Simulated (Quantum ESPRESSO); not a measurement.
# AlP (F-43m) in Quantum ESPRESSO: notebook

One crystal, AlP, is run at these levels: BLYP, AM05; tasks: dielectric tensor.

Everything below comes from runs of Quantum ESPRESSO 7.5. Logs are shortened: lines on timing, memory, paths and dates and some standing lists are left out, and cuts for length are marked.

**Experimental background.**

From a printed reference work, textbook, for a bulk crystal of AlP: high-frequency dielectric constant 7.56.

The runs below are set against these values where they give the same quantity.

## 1. Starting point

Symmetry: F-43m, No. 216, cubic system. The conventional cell has a = 5.451 Å, b = 5.451 Å, c = 5.451 Å, α = 90.00°, β = 90.00°, γ = 90.00°. P (site symmetry -43m) has 4 Al at 2.36 Å as nearest neighbours. Around Al (site symmetry -43m) lie 4 P at 2.36 Å.

## 2. Dielectric tensor, BLYP

Contents of pw.in:

```
&CONTROL
  calculation = 'scf'
  prefix = 'pwscf'
  outdir = './tmp'
  pseudo_dir = './pseudo'
  tprnfor = .true.
  tstress = .true.
  disk_io = 'low'
/
&SYSTEM
  ibrav = 0
  nat = 2
  ntyp = 2
  ecutwfc = 45
  ecutrho = 360
  nbnd = 9
  input_dft = 'blyp'
  occupations = 'smearing'
  smearing = 'fd'
  degauss = 0.00367493
/
&ELECTRONS
  conv_thr = 4d-10
  electron_maxstep = 120
  mixing_beta = 0.5
/
ATOMIC_SPECIES
P     30.9738 p_pbe_v1.5.uspp.F.UPF
Al    26.9815 al_pbe_v1.uspp.F.UPF
CELL_PARAMETERS angstrom
   0.0000000000    2.7255000000    2.7255000000
   2.7255000000    0.0000000000    2.7255000000
   2.7255000000    2.7255000000    0.0000000000
ATOMIC_POSITIONS angstrom
P      4.0882500000    4.0882500000    4.0882500000
Al     0.0000000000    0.0000000000    0.0000000000
K_POINTS automatic
8 8 8 1 1 1
```

Contents of scf2.in:

```
&CONTROL
  calculation = 'scf'
  prefix = 'pwscf'
  outdir = './tmp'
  pseudo_dir = './pseudo'
  tprnfor = .true.
  tstress = .true.
  disk_io = 'low'
/
&SYSTEM
  ibrav = 0
  nat = 2
  ntyp = 2
  ecutwfc = 45
  ecutrho = 360
  nbnd = 9
  input_dft = 'blyp'
  occupations = 'fixed'
/
&ELECTRONS
  conv_thr = 1d-13
  electron_maxstep = 120
  mixing_beta = 0.5
  startingpot = 'file'
  startingwfc = 'file'
/
ATOMIC_SPECIES
P     30.9738 p_pbe_v1.5.uspp.F.UPF
Al    26.9815 al_pbe_v1.uspp.F.UPF
CELL_PARAMETERS angstrom
   0.0000000000    2.7255000000    2.7255000000
   2.7255000000    0.0000000000    2.7255000000
   2.7255000000    2.7255000000    0.0000000000
ATOMIC_POSITIONS angstrom
P      4.0882500000    4.0882500000    4.0882500000
Al     0.0000000000    0.0000000000    0.0000000000
K_POINTS automatic
8 8 8 1 1 1
```

Contents of ph.in:

```
dielectric of AlP
&INPUTPH
  prefix = 'pwscf'
  outdir = './tmp'
  tr2_ph = 1d-18
  fildyn = 'dyn'
  niter_ph = 90
  alpha_mix(1) = 0.7
  epsil = .true.
  trans = .false.
  zeu = .true.
/
0.0000000000 0.0000000000 0.0000000000
```

Potentials or basis: GBRV 1.5 PBE.

Command:

```
OMP_NUM_THREADS=1 pw.x -in pw.in > pw.out
OMP_NUM_THREADS=1 pw.x -in scf2.in > scf2.out
OMP_NUM_THREADS=1 ph.x -in ph.in > ph.out
```

pw.out:

```text
This program is part of the open-source Quantum ESPRESSO suite
     for quantum simulation of materials; please cite
         "P. Giannozzi et al., J. Phys.:Condens. Matter 21 395502 (2009);
         "P. Giannozzi et al., J. Phys.:Condens. Matter 29 465901 (2017);
         "P. Giannozzi et al., J. Chem. Phys. 152 154105 (2020);
     in publications or presentations arising from this work. More details at

     IMPORTANT: XC functional enforced from input :
     Exchange-correlation= BLYP
                           (   1   3   1   3   0   0   0)
     Any further DFT definition will be discarded
     Please, verify this is what you really want

     Message from routine setup:
     using ibrav=0 with symmetry is DISCOURAGED, use correct ibrav instead

     G-vector sticks info
     --------------------
     sticks:   dense  smooth     PW     G-vecs:    dense   smooth      PW
     Sum        1303     661    211                31283    11113    1989

     Using Slab Decomposition

     bravais-lattice index     =            0
     lattice parameter (alat)  =       7.2838  a.u.
     unit-cell volume          =     273.2531 (a.u.)^3
     number of atoms/cell      =            2
     number of atomic types    =            2
     number of electrons       =         8.00
     number of Kohn-Sham states=            9
     kinetic-energy cutoff     =      45.0000  Ry
     charge density cutoff     =     360.0000  Ry
     scf convergence threshold =      4.0E-10
     mixing beta               =       0.5000
     number of iterations used =            8  plain     mixing
     Exchange-correlation= BLYP
                           (   1   3   1   3   0   0   0)

     celldm(1)=   7.283834  celldm(2)=   0.000000  celldm(3)=   0.000000
     celldm(4)=   0.000000  celldm(5)=   0.000000  celldm(6)=   0.000000

     crystal axes: (cart. coord. in units of alat)
               a(1) = (   0.000000   0.707107   0.707107 )
               a(2) = (   0.707107   0.000000   0.707107 )
               a(3) = (   0.707107   0.707107   0.000000 )

     reciprocal axes: (cart. coord. in units 2 pi/alat)
               b(1) = ( -0.707107  0.707107  0.707107 )
               b(2) = (  0.707107 -0.707107  0.707107 )
               b(3) = (  0.707107  0.707107 -0.707107 )

     PseudoPot. # 1 for P  read from file:
     p_pbe_v1.5.uspp.F.UPF
     Pseudo is Ultrasoft + core correction, Zval =  5.0
     Generated by new atomic code, or converted to UPF format
     Using radial grid of  903 points,  6 beta functions with:
                l(1) =   0
                l(2) =   0
                l(3) =   1
                l(4) =   1
                l(5) =   2
                l(6) =   2
     Q(r) pseudized with  8 coefficients,  rinner =    1.300   1.300   1.300
                                                       1.300   1.300

     PseudoPot. # 2 for Al read from file:
     al_pbe_v1.uspp.F.UPF
     Pseudo is Ultrasoft + core correction, Zval =  3.0
     Generated by new atomic code, or converted to UPF format
     Using radial grid of  893 points,  3 beta functions with:
                l(1) =   0
                l(2) =   1
                l(3) =   2
     Q(r) pseudized with  8 coefficients,  rinner =    0.900   0.900   0.900
                                                       0.900   0.900

     atomic species   valence    mass     pseudopotential
     P                 5.00    30.97380     P ( 1.00)
     Al                3.00    26.98150     Al( 1.00)

     24 Sym. Ops. (no inversion) found

   Cartesian axes

     site n.     atom                  positions (alat units)
         1        P      tau(   1) = (   1.0606602   1.0606602   1.0606602  )
         2        Al     tau(   2) = (   0.0000000   0.0000000   0.0000000  )

     number of k points=    60  Fermi-Dirac smearing, width (Ry)=  0.0037
                       cart. coord. in units 2pi/alat
        k(    1) = (   0.0441942   0.0441942   0.0441942), wk =   0.0078125
        k(    2) = (   0.1325825   0.1325825  -0.0441942), wk =   0.0234375
        k(    3) = (   0.2209709   0.2209709  -0.1325825), wk =   0.0234375
        k(    4) = (   0.3093592   0.3093592  -0.2209709), wk =   0.0234375
        k(    5) = (  -0.3093592  -0.3093592   0.3977476), wk =   0.0234375
        k(    6) = (  -0.2209709  -0.2209709   0.3093592), wk =   0.0234375
[... 52 lines left out ...]
        k(   59) = (   0.3093592   0.3093592   0.3093592), wk =   0.0078125
        k(   60) = (  -0.3093592  -0.3093592   0.9280777), wk =   0.0234375

     Dense  grid:    31283 G-vectors     FFT dimensions: (  45,  45,  45)

     Smooth grid:    11113 G-vectors     FFT dimensions: (  32,  32,  32)

     Initial potential from superposition of free atoms

     starting charge       7.9974, renormalised to       8.0000
     Starting wfcs are    8 randomized atomic wfcs +    1 random wfcs

     Self-consistent Calculation

     iteration #  1     ecut=    45.00 Ry     beta= 0.50
     Davidson diagonalization with overlap
     ethr =  1.00E-02,  avg # of iterations =  6.0

     total energy              =     -22.17470514 Ry
     estimated scf accuracy    <       0.11447419 Ry

     iteration #  2     ecut=    45.00 Ry     beta= 0.50
     Davidson diagonalization with overlap
     ethr =  1.43E-03,  avg # of iterations =  1.5
[... 36 lines left out ...]
     total energy              =     -22.19256757 Ry
     estimated scf accuracy    <       0.00000001 Ry

     iteration #  8     ecut=    45.00 Ry     beta= 0.50
     Davidson diagonalization with overlap
     ethr =  1.31E-10,  avg # of iterations =  2.1

     End of self-consistent calculation

          k = 0.0442 0.0442 0.0442 (  1396 PWs)   bands (ev):

    -5.9879   5.1099   5.4412   5.4412   9.1189  10.1749  10.1927  10.1927
    14.2695

          k = 0.1326 0.1326-0.0442 (  1397 PWs)   bands (ev):

    -5.7616   3.8907   4.9706   5.3817   9.4694  10.3422  10.3907  11.1835
    13.4650
[... 118 lines left out ...]
    -4.3843   0.2774   4.0453   4.5759   9.0170  10.2093  10.9540  13.8617
    15.4799

          k =-0.6629 0.0442 0.0442 (  1387 PWs)   bands (ev):

    -3.7459   0.2592   3.2455   3.4314   7.4573   8.2720  15.9854  16.0152
    17.0638

          k =-0.5745 0.1326-0.0442 (  1387 PWs)   bands (ev):

    -3.9951   0.6588   3.0427   3.4854   8.0753   9.0754  13.6159  14.9402
    16.4774

          k =-0.4861 0.2210-0.1326 (  1394 PWs)   bands (ev):

    -4.2568   0.7216   3.1152   3.9943   8.8571  10.8855  11.7113  12.7389
    16.0419

          k =-0.4861 0.0442 0.0442 (  1395 PWs)   bands (ev):

    -4.4641   1.3123   3.6149   3.7457   7.9518   8.8834  13.7934  13.9596
    15.7266

          k =-0.3977 0.1326-0.0442 (  1393 PWs)   bands (ev):

    -4.8336   1.8195   3.6959   4.1907   8.8215   9.9715  11.7870  12.8272
    14.7796

          k =-0.3094 0.0442 0.0442 (  1377 PWs)   bands (ev):

    -5.3241   2.9106   4.4066   4.4164   8.8620  10.1458  11.8287  12.0599
    13.4026

          k = 0.1326 0.1326 0.1326 (  1387 PWs)   bands (ev):
[... 131 lines left out ...]
    -4.4722   0.1890   4.7369   4.7369   8.4115  10.4651  10.4651  14.0670
    16.2930

          k =-0.3094-0.3094 0.9281 (  1396 PWs)   bands (ev):

    -4.2686   0.1475   3.8090   4.5421   9.0367  10.3312  10.9581  14.1772
    15.9949

     the Fermi energy is     6.4775 ev

!    total energy              =     -22.19256757 Ry
     estimated scf accuracy    <          2.4E-10 Ry
     smearing contrib. (-TS)   =      -0.00000000 Ry
     internal energy E=F+TS    =     -22.19256757 Ry

     The total energy is F=E-TS. E is the sum of the following terms:
     one-electron contribution =       3.52862836 Ry
     hartree contribution      =       1.91094732 Ry
     xc contribution           =     -10.16343273 Ry
     ewald contribution        =     -17.46871052 Ry

     convergence has been achieved in   8 iterations

     Forces acting on atoms (cartesian axes, Ry/au):

     atom    1 type  1   force =    -0.00000000    0.00000000    0.00000000
     atom    2 type  2   force =     0.00000000   -0.00000000   -0.00000000

     Total force =     0.000000     Total SCF correction =     0.000000

     Computing stress (Cartesian axis) and pressure

          total   stress  (Ry/bohr**3)                   (kbar)     P=       54.43
   0.00037003   0.00000000  -0.00000000           54.43        0.00       -0.00
   0.00000000   0.00037003  -0.00000000            0.00       54.43       -0.00
  -0.00000000  -0.00000000   0.00037003           -0.00       -0.00       54.43

=------------------------------------------------------------------------------=
   JOB DONE.
=------------------------------------------------------------------------------=
```

scf2.out:

```text
This program is part of the open-source Quantum ESPRESSO suite
     for quantum simulation of materials; please cite
         "P. Giannozzi et al., J. Phys.:Condens. Matter 21 395502 (2009);
         "P. Giannozzi et al., J. Phys.:Condens. Matter 29 465901 (2017);
         "P. Giannozzi et al., J. Chem. Phys. 152 154105 (2020);
[... 513 lines left out ...]
   0.00000000   0.00037007  -0.00000000            0.00       54.44       -0.00
   0.00000000   0.00000000   0.00037007            0.00        0.00       54.44

=------------------------------------------------------------------------------=
   JOB DONE.
=------------------------------------------------------------------------------=
```

It took 70 s on 1 thread of Intel Xeon 6975P-C (Granite Rapids), shared host; peak memory 0.17 GiB.

Results:

```yaml
Free_energy: -301.9453 eV
Pressure: 5.4 GPa
Electronic_dielectric_tensor_diagonal: 7.79
Born_charges_mean_of_the_diagonal: P -2.22; Al +2.22 e
```

Electronic dielectric tensor:
```
7.79 0.00 0.00
0.00 7.79 0.00
0.00 0.00 7.79
```

Born effective charge tensors (e):
atom 1, P
```
-2.22  0.00  0.00
 0.00 -2.22  0.00
 0.00  0.00 -2.22
```
atom 2, Al
```
2.22 0.00 0.00
0.00 2.22 0.00
0.00 0.00 2.22
```

Caveat: the potentials were made for another functional, which shifts forces and pressure; the cell is more than 3 GPa from zero pressure, which shifts response properties.

[end of part 1 of 2]
